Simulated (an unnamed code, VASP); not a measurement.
# Two plane-wave programs on GaAs

```
As Ga
1.0
     3.99359    0.00000    0.00000
    -1.99680    3.45855    0.00000
     0.00000    0.00000    6.58611
As Ga
2 2
Direct
  0.66667 0.33333 0.87402
  0.33333 0.66667 0.37402
  0.66667 0.33333 0.49998
  0.33333 0.66667 0.99998
```

Measurements of this composition are mostly on another form, of space group No. 216.

Alike in both runs: task relaxation of cell and atoms; functional PBE; k mesh 8 × 8 × 4; occupations fermi-dirac, width 0.05 eV; no spin polarisation.

|  | VASP | unnamed code |
| --- | --- | --- |
| version | VASP 6.6.1 | unnamed code |
| potentials or method | VASP PAW PBE potentials, release 64 (As_GW, Ga_d_GW) | unnamed-code PAW |
| plane-wave cutoff (eV) | 680 | 420 |
| valence electrons in the cell | 36 | 56 |

VASP gave:

```
gap on the k mesh at the Fermi level, each at its own relaxed structure (eV) : 0.16
relaxed volume (Å³/atom)                                                     : 23.71
relaxed cell length with the largest relative difference (Å)                 : 6.676
energy change over the relaxation (meV/atom)                                 : -8
```

Task: Estimate the unnamed code's values.

Result: gap on the k mesh at the Fermi level, each at its own relaxed structure (eV): 0.18; relaxed volume (Å³/atom): 23.69; relaxed cell length with the largest relative difference (Å): 6.672; energy change over the relaxation (meV/atom): -8.

The two sets of potentials don't hold the same shells in valence.

Caveats: the plane-wave basis is chosen anew once the cell has moved, so the energies of steps on either side of that aren't comparable (unnamed code).

Time and hardware:

- unnamed code: 35 s of wall time on 2 threads of an Intel Xeon at 2.5 GHz (Skylake/Cascade Lake), started by `dft run input.yaml --threads 2 --pin off --max-ram 5632MiB --backend cpu --events-out ev --progress --plain --runs-dir out`.

Each run was timed once on a host shared with other jobs, which can slow it. The unnamed code's time covers its whole relaxation, of 4 steps. The unnamed code was a development build. These times show the scale of the cost.
